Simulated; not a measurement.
Crystal: TaRu.

```
Ta Ru
1.0
     3.18700    0.00000    0.00000
     0.00000    3.18700    0.00000
     0.00000    0.00000    3.18700
Ta Ru
1 1
Direct
  0.50000 0.50000 0.50000
  0.00000 0.00000 0.00000
```

Program: an electronic-structure code. Alike in all runs: task band structure; no spin polarisation; cell as given; k mesh 8 × 8 × 8; smearing fermi-dirac 0.05 eV; basis error allowed 0.001 eV/atom.

Problem. Order these runs on this cell by their pressure, lowest first.
A. level LDA; potentials or basis all-electron LAPW, scalar-relativistic; cutoff (eV) 271
B. level r2SCAN; potentials or basis all-electron LAPW, scalar-relativistic; cutoff (eV) 271
C. level PBEsol; potentials or basis all-electron LAPW, non-relativistic; cutoff (eV) 269
D. level PBEsol; potentials or basis all-electron LAPW, inner shells corrected to Dirac's equation; cutoff (eV) 271

Solution. A (-15.7 GPa), D (-10.5 GPa), B (-7.3 GPa), C (-0.9 GPa).

Caveats: relativity is left out, which matters for the heavier elements (some runs).

Not every run made on this cell is shown here.

Timing: 4 timed runs behind this (inputs of 2 atoms) took 25 to 43 s of wall time each, on one thread of Arm Neoverse V1 or Intel Xeon at 2.5 GHz (Skylake/Cascade Lake). The hosts were shared, and the program was a development build.
